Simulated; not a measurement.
Single points with r2SCAN, PAW, spin-restricted, at the geometries given.

Task: Rank them by the largest force on an atom, smallest first.
A.
LiNbO3 (500 eV, 6×6×6 mesh on the cell that ran, as a rule the primitive one, fermi-dirac 0.1 eV)
```
Nb O Li
1.0
     2.59757    1.49970    4.66481
    -2.59757    1.49970    4.66481
     0.00000   -2.99941    4.66481
Nb O Li
2 6 2
Direct
  0.00006 0.00006 0.00006
  0.50006 0.50006 0.50006
  0.11165 0.35879 0.72087
  0.72087 0.11165 0.35879
  0.35879 0.72087 0.11165
  0.22087 0.85879 0.61165
  0.85879 0.61165 0.22087
  0.61165 0.22087 0.85879
  0.28030 0.28030 0.28030
  0.78030 0.78030 0.78030
```
B.
YCdSi (500 eV, 6×6×4 mesh on the cell that ran, as a rule the primitive one, methfessel-paxton 0.1551 eV)
```
Si Cd Y
1.0
     2.23106    3.86430    0.00000
    -2.23106    3.86430    0.00000
     0.00000    0.00000    7.39497
Si Cd Y
2 2 2
Direct
  0.33330 0.33340 0.82500
  0.66660 0.66670 0.32500
  0.33330 0.33340 0.25000
  0.66660 0.66670 0.75000
  0.00000 0.00000 0.03410
  0.00000 0.00000 0.53410
```
C.
CdAg (500 eV, 8×8×8 mesh on the cell that ran, as a rule the primitive one, fermi-dirac 0.0115 eV)
```
Cd Ag
1.0
     3.45119    0.00000    0.00000
     0.00000    3.45119    0.00000
     0.00000    0.00000    3.45119
Cd Ag
1 1
Direct
  0.50000 0.50000 0.50000
  0.00000 0.00000 0.00000
```

Result: C (0.00 eV/Å), A (0.26 eV/Å), B (0.67 eV/Å).

Origins: LiNbO3, a database entry at a rescaled volume; CdAg, a known structure type with other elements, at an estimated volume; YCdSi, a known structure type with other elements, at an estimated volume. Caveats for one or more cells: wide smearing.

Timing: 3 timed runs behind this (inputs of 2 to 10 atoms) needed 19 s to 2.2 min of wall time each, on one thread of AMD EPYC 7R43 (Zen 3) or Arm Neoverse V1. Launch command: `dft run input.yaml --threads 1 --pin off --max-ram 2560MiB --backend cpu --events-out ev --progress --plain --runs-dir out`. The hosts were shared with other jobs. The program was a development build.
